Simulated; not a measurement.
LiHO: where the heat goes in a short trajectory

All numbers below come from DFT PBE+D3(BJ), scalar-relativistic, plane waves, PAW. Settings: plane waves to 420 eV, k-mesh 2×2×2 (shifted by 0.5, 0.5, 0.5 steps), Fermi–Dirac smearing 0.039 eV. The mesh is coarse. No spin polarisation.

18 atoms start on the lattice sites below (V = 157.7 Å³, 1.01 times the source cell's; static pressure -0.17 GPa, largest force component 0.07 eV/Å) with velocities drawn for 450 K; Nosé–Hoover thermostat aiming at the same temperature, fixed cell, 140 steps of 0.5 fs.

```yaml
crystal:
  lattice:
    - [0.00000, 4.95219, 0.00000]
    - [4.29368, -2.47609, -2.47218]
    - [-4.29368, 0.00000, -4.94435]
  atoms:
    - { symbol: Li, position: [0.35034, 0.70068, 0.20068] }
    - { symbol: Li, position: [0.68367, 0.36735, 0.86735] }
    - { symbol: Li, position: [0.01701, 0.03401, 0.53401] }
    - { symbol: Li, position: [0.18367, 0.36735, 0.86735] }
    - { symbol: Li, position: [0.51701, 0.03401, 0.53401] }
    - { symbol: Li, position: [0.85034, 0.70068, 0.20068] }
    - { symbol: H, position: [0.87810, 0.25619, 0.17975] }
    - { symbol: H, position: [0.21143, 0.92286, 0.84641] }
    - { symbol: H, position: [0.54476, 0.58953, 0.51308] }
    - { symbol: H, position: [0.66047, 0.82093, 0.89738] }
    - { symbol: H, position: [0.99380, 0.48760, 0.56405] }
    - { symbol: H, position: [0.32713, 0.15426, 0.23071] }
    - { symbol: O, position: [0.95123, 0.40246, 0.10105] }
    - { symbol: O, position: [0.28456, 0.06913, 0.76772] }
    - { symbol: O, position: [0.61790, 0.73580, 0.43438] }
    - { symbol: O, position: [0.58362, 0.66725, 0.96866] }
    - { symbol: O, position: [0.91696, 0.33391, 0.63532] }
    - { symbol: O, position: [0.25029, 0.00058, 0.30199] }
```

```
t (fs) T (K) kinetic energy (meV/atom) potential energy over the first frame (meV/atom) P with the kinetic part (GPa)
   0.0    450                       54.9                                               0.0                           0.54
   5.0    371                       45.3                                               9.6                          -0.35
  10.0    225                       27.4                                              27.6                           0.52
  15.0    139                       17.0                                              38.2                          -0.17
  20.0    156                       19.1                                              36.2                           0.11
  25.0    177                       21.6                                              33.9                          -0.19
  30.0    161                       19.7                                              36.1                          -0.52
  35.0    170                       20.8                                              35.3                          -0.21
  40.0    215                       26.3                                              30.2                          -1.16
  45.0    246                       30.1                                              27.0                          -0.33
  50.0    232                       28.3                                              29.6                          -1.15
  55.0    224                       27.3                                              31.3                          -0.13
  60.0    263                       32.1                                              27.5                          -0.48
  65.0    323                       39.4                                              21.3                           0.06
  70.0    338                       41.2                                              20.8                           0.33
```

T counts 3N − 3 degrees of freedom. Means over every step of the second half, not only the rows shown: T = 252 K, kinetic energy 30.8 meV/atom, potential energy 27.7 meV/atom, P = -0.45 GPa.

Task: Does the potential energy follow equipartition for harmonic vibrations?

Result: In a harmonic crystal each vibration holds as much potential as kinetic energy on average, here 30.8 meV/atom. The run has 27.7, a ratio of 0.90. That is near one, as for a crystal vibrating about its sites. So short a run gives a rough mean. T is still well under the temperature that the thermostat aims for.

Task: Split the rise of pressure into the kinetic part and the rest. Can a thermal Grüneisen parameter be estimated?

Result: The program counts the kinetic part as N k_B T/V = 0.40 GPa. The pressure lies -0.28 GPa over the static one in all, so the forces add -0.68 GPa. For a harmonic mode with ω ∝ V^(−γ) and an amplitude that scales with the cell, the forces add (2γ − 2/3)U/V, which needs no equipartition; when U equals the kinetic energy K, this and the kinetic part 2K/(3V) sum to the Mie–Grüneisen γE_th/V. With U = N × 27.7 meV, γ = 1/3 + V ΔP_forces/(2U) = -0.34, for harmonic vibrations a mean over the modes weighted by their potential energy, for uniform scaling of the cell (in a layered or otherwise anisotropic crystal this differs from γ under hydrostatic pressure). Most solids fall between 1 and 3, and tetrahedral, framework and layered ones often lower; anharmonic motion and pressure swings in a cell of 18 atoms make this value uncertain by tenths or more. The mean pressure differs by 0.5 GPa between the two halves of this window, worth 0.5 in γ, so slow motion isn't averaged out and the value is a rough guess.

Wall times with 18 atoms in the input: PBE+D3(BJ) single point, 0.85 s; PBE+D3(BJ) dynamics run, 59 s. They ran on 4 threads (processor not recorded). Launch command: `dft run input.yaml --threads 4 --pin off --max-ram 5120MiB --backend cpu --events-out ev --progress --plain --runs-dir out`. The times give a sense of scale, and aren't a controlled comparison. The program was a development build.
